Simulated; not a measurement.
Crystal: MgNi3C.

```
Ni Mg C
1.0
     3.80890    0.00000    0.00000
     0.00000    3.80890    0.00000
     0.00000    0.00000    3.80890
Ni Mg C
3 1 1
Direct
  0.50000 0.50000 0.00000
  0.50000 0.00000 0.50000
  0.00000 0.50000 0.50000
  0.00000 0.00000 0.00000
  0.50000 0.50000 0.50000
```

```yaml
Program: an electronic-structure code
Task: relaxation of cell and atoms
Functional: RPBE
Dispersion: D3(BJ)
Potentials_or_basis: built-in PAW
Cutoff: "420 eV (not typed: the program's choice for these potentials)"
k_mesh: 7 × 7 × 7
Occupations: fermi-dirac, width 0.05 eV
Spin: collinear spin, ferromagnetic start
Starting_moments: "[1.0, 1.0, 1.0, 0.0, 0.0] μB"
```

At the start: volume 11.05 Å³/atom.

Q: How do energy, volume and symmetry change on relaxing?

A: It ends after 6 steps and the volume is 9.84 Å³/atom (-10.9 %); space group Pm-3m (No. 221, to 0.05 Å); moment 0.00 μB per cell.

The path:
| step | energy change (eV) | largest force (eV/Å) | volume (Å³) |
| --- | --- | --- | --- |
| 1 | 0.0000 | 0.0000 | 55.26 |
| 2 | -0.3599 | 0.0000 | 51.89 |
| 3 | -0.4573 | 0.0000 | 48.58 |
| 4 | -0.4628 | 0.0000 | 49.27 |
| 5 | -0.4629 | 0.0000 | 49.22 |
| 6 | -0.4576 | 0.0000 | 49.22 |

Final structure:
```
CELL_PARAMETERS angstrom
3.66468 0.00000 0.00000
0.00000 3.66468 0.00000
0.00000 0.00000 3.66468
ATOMIC_POSITIONS crystal
Ni 0.50000 0.50000 0.00000
Ni 0.50000 0.00000 0.50000
Ni 0.00000 0.50000 0.50000
Mg 0.00000 0.00000 0.00000
C 0.50000 0.50000 0.50000
```

Caveat: the plane-wave basis is chosen anew once the cell has moved, so the energies of steps on either side of that aren't comparable; the volume moved by -11 % from the deposited cell, more than functionals usually miss; the PAW data sets come from PBE, with cores solved anew for the run's functional, which leaves a small shift of forces and pressure; the starting moments weren't kept.

The RPBE+D3(BJ) cell relaxation behind this (5 atoms in its input) needed 13 s of wall time on 2 threads of Intel Xeon 6975P-C (Granite Rapids), with a peak memory of 0.46 GiB. The command was `dft run input.yaml --threads 2 --pin off --max-ram 5632MiB --backend cpu --events-out ev --progress --plain --runs-dir out`. The host was shared, so the time is rough. The program was a development build.
